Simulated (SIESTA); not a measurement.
# In2Au under changes of volume

One of the cells (23.365 Å³/atom); the others are scaled copies at fixed shape and fractional positions:

```xyz
3
Lattice="0.0000 3.2725 3.2725 3.2725 0.0000 3.2725 3.2725 3.2725 0.0000" Properties=species:S:1:pos:R:3 pbc="T T T"
Au    0.0000    0.0000    0.0000
In    4.9088    4.9088    4.9088
In    1.6363    1.6363    1.6363
```

* Program: SIESTA 5.4.2
* Functional: PBE
* Potentials or basis: PseudoDojo 0.4 standard (PBE files)
* Basis: DZP (energy shift 0.003 Ry; two zetas on semicore shells)
* Grid cutoff: 800 Ry
* Energy shift: 0.003 Ry
* k mesh: 7 × 7 × 7
* Occupations: fermi-dirac, width 0.05 eV
* Spin: no spin polarisation

```csv
volume (Å³/atom),energy over the lowest point (meV/atom),pressure (GPa)
21.532,123.44,13.1
21.990,?,?
22.448,62.47,8.6
23.365,23.80,5.4
23.823,10.08,4.1
24.281,0.00,2.8
```

What does the run at 21.990 Å³/atom give?

Energy over the lowest point 89.72 meV/atom; pressure 10.7 GPa.

Worked out: A Birch-Murnaghan fit of order 3 (a polynomial in V^(-2/3)) to the other rows has no minimum within the range. It gives 89.69 meV/atom at 21.990 Å³/atom, against the run's 89.72, and -dE/dV = 10.6 GPa, against 10.7.

Energies are extrapolated to zero smearing.

Caveats: short orbitals over semicore shells can move pressures by several GPa; the basis of atomic orbitals isn't converged, which shifts pressures, moduli and gaps.

Cost: 6 timed runs behind this (PBE single point; inputs of 3 atoms) took 2.2 to 2.7 min of wall time each (median 2.5 min), on one thread of Arm Neoverse V1. Launch command of the longest: `siesta < In2Au.fdf > In2Au.out 2>&1`. The hosts were shared with other jobs.
